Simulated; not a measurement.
RbLuS₂

```
CELL_PARAMETERS angstrom
1.99550 1.15210 7.61267
-1.99550 1.15210 7.61267
0.00000 -2.30420 7.61267
ATOMIC_POSITIONS crystal
Rb 0.00000 0.00000 0.00000
Lu 0.50000 0.50000 0.50000
S 0.23030 0.23030 0.23030
S 0.76970 0.76970 0.76970
```

Atoms are numbered in the order listed.

The cell is a measured one (Crystallography Open Database entry 4030790); the temperature and pressure of the measurement aren't taken into account, and nothing was relaxed.

No spin–orbit coupling, which matters for the heavy atoms here.

Methods: DFT, PBE, all-electron LAPW, scalar-relativistic; DFT, PBE, PAW with the program's default frozen-core files, scalar-relativistic; DFT, PBE, all-electron PAW with datasets made for the crystal, scalar-relativistic.

For LAPW: a Γ-centred 9×9×9 k mesh, Fermi–Dirac smearing of 0.01 eV, basis error target 1 meV/atom, no spin polarisation. PAW takes a cutoff of 420 eV at this cell. The crystal-made all-electron datasets (AE datasets) take a cutoff of 340 eV at this cell. The runs share mesh, smearing and spin set-up. Values come from LAPW unless marked.

Spin–orbit coupling is left out, which moves gradients at and beside heavy atoms by some per cent and at worst by a factor of two.

```json
{"Bader charges (from the PAW run)": "Rb1 +0.78, Lu2 +1.93, S3 -1.35 e", "Stress xx, yy, zz (compression positive)": "0.36, 0.36, 0.57 GPa", "Band gap": "2.30 eV, indirect from Γ to F (0.5, 0, 0.5)", "Pressure at this cell": "0.43 GPa", "Field gradients Vzz (crystal-made datasets)": "Rb1 -6.97 (η = 0.00), Lu2 4.82 (η = 0.00), S3 -0.40 (η = 0.00) in 10²¹ V/m²", "Volume per atom": "26.25 Å³"}
```

(1) Predict this quantity. Löwdin charges (with 0.14 e of the cell spilling out of the atomic basis, so their sizes and signs hang on that basis).

(2) Predict this quantity. Smallest direct gap on the path.

(3) Give the computed value. Largest force.

Answers

(1) Rb1 0.77, Lu2 0.65, S3 -0.64 e.

(2) 3.09 eV.

(3) 0.064 eV/Å on S3.

Cost: 3 timed runs behind this (inputs of 4 atoms) took 57 s to 2.5 min of wall time each, on one thread (processor not recorded). Launch command: `dft run input.yaml --threads 1 --pin off --max-ram 3072MiB --backend cpu --events-out ev --progress --plain --runs-dir out`. The program was a development build.
